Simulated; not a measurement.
## Ni on a Mg site in MgS

Theory: DFT PBE, scalar-relativistic, plane waves, PAW. Run with 420 eV cutoff, 2×2×2 k-mesh, shifted by half a step, Gaussian smearing of 0.01 eV, collinear spin.

Host crystal, relaxed:

```xyz
2
Lattice="0.0000 2.8486 2.8486 2.8486 0.0000 2.8486 2.8486 2.8486 0.0000" Properties=species:S:1:pos:R:3 pbc="T T T"
Mg    0.0000    0.0000    0.0000
S     4.2729    4.2729    4.2729
```

Supercell of 32 atoms, rows in host cell vectors: 1 1 1; 1 1 -3; -3 1 1. Atoms relax at the host's cell, keeping the symmetry that the supercell leaves at the site. The cell is small, so energies carry finite-size errors of tenths of an eV. The host's Kohn–Sham gap is 3.37 eV. Atoms are taken from and returned to the elements' standard states. Charged cells are corrected for image charges with the computed static dielectric tensor (mean 6.7) and aligned with the host's potential at far atoms (alignment terms reach 0.01 eV; the program doubts the alignment in some charges, where it is up to 0.01 eV). No band-filling term is added, and the Fermi level counts from the host's valence band top.

Defect: Ni on a Mg site set at (0.000, 0.000, 0.000) of the host cell. Before relaxation its nearest neighbours are 4 S at 2.47 Å.

| charge | E_f at the valence band top (eV) | over the neutral state (eV) | moment (μB) | largest move (Å) | atoms near the site |
| --- | --- | --- | --- | --- | --- |
| +1 | 2.59 | -0.84 | 3.00 | 0.19 | 4 S at 2.27 Å |
| 0 | 3.43 | 0.00 | 2.00 | 0.14 | 4 S at 2.33 Å |
| -1 | 5.79 | 2.36 | 1.00 | 0.12 | 4 S at 2.35 Å |

Among the charges computed the stable one is +1 at the valence band top, changing to 0 at 0.84 eV, changing to -1 at 2.36 eV. In charge 0, -1 the cell has partly filled bands: a level of the defect may be part filled, the carrier may sit in the host's bands, or levels may cross between the k points, so transitions that involve it are doubtful.

Run times: 7 of the runs behind this needed 5.3 s to 2.4 min of wall time each (median 25 s), on 1 to 10 threads of Arm Neoverse V1 or Intel Xeon Platinum 8259CL (Skylake/Cascade Lake), where recorded. Among them: PBE single point, 11 s on 4 threads; PBE relaxation (3 runs), 1.7 to 2.4 min each on 4 threads. Launch command of the longest: `dft run input.yaml --threads 4 --pin off --max-ram 6144MiB --backend cpu --events-out ev --progress --plain --runs-dir out`. Each time covers all that its run computed. Some machines were shared, and the program was a development build.
